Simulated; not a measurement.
HfTaCN: what symmetry allows forces and stress to be

```
Hf Ta C N
1.0
     1.63648    0.94482    4.89684
    -1.63648    0.94482    4.89684
     0.00000   -1.88965    4.89684
Hf Ta C N
1 1 1 1
Direct
  0.25541 0.25541 0.25541
  0.74375 0.74375 0.74375
  0.99776 0.99776 0.99776
  0.50308 0.50308 0.50308
```

Theory: DFT PBEsol, scalar-relativistic, plane waves, PAW.

Plane waves to 420 eV, a k mesh through Γ of 15×15×15 on the computed 4-atom cell and Gaussian smearing (0.10 eV); no spin polarisation.

This distorted cell has space group R3m, with 6 operations.

Without a calculation: in which directions can each atom feel a force?

A force must be left unchanged by every operation that keeps its atom in place, so it lies in the space that those operations leave fixed. Atoms that the group maps onto each other feel forces of one size.
| atom | site symmetry | operations at the site | equivalent to atom | allowed force (Cartesian) |
| --- | --- | --- | --- | --- |
| Hf1 | 3m | 6 | 1 | along (0.00, 0.00, 1.00) |
| Ta2 | 3m | 6 | 2 | along (0.00, 0.00, 1.00) |
| C3 | 3m | 6 | 3 | along (0.00, 0.00, 1.00) |
| N4 | 3m | 6 | 4 | along (0.00, 0.00, 1.00) |

That leaves 4 independent force components of 12, tied by 1 condition that the forces sum to zero, so 3 remain. A relaxation in this cell that keeps the symmetry moves the atoms in these directions alone.

And the stress tensor?

It must be invariant under the point group, which leaves 2 independent components: yz, xz, xy vanish; xx = yy.

Do the computed values obey this?

Yes. Forces (eV/Å):
```
Hf1  0.000  0.000 -2.045
Ta2  0.000  0.000  1.829
C3   0.000  0.000  1.679
N4   0.000  0.000 -1.462
```

Stress (GPa, compression positive, xx yy zz yz xz xy): -10.75 -10.75 20.45 0.00 0.00 0.00. The program imposes the same operations on density, forces and stress, so this confirms the analysis and is no independent test of the calculation.

Spin–orbit coupling is left out, which can shift energies with elements as heavy as these.

The PBEsol single point behind this (4 atoms in its input) took 99 s (wall time) on one thread (processor not recorded). Command: `dft run input.yaml --threads 1 --pin off --max-ram 1331MiB --backend cpu --events-out ev --progress --plain --runs-dir out`. The program was a development build.
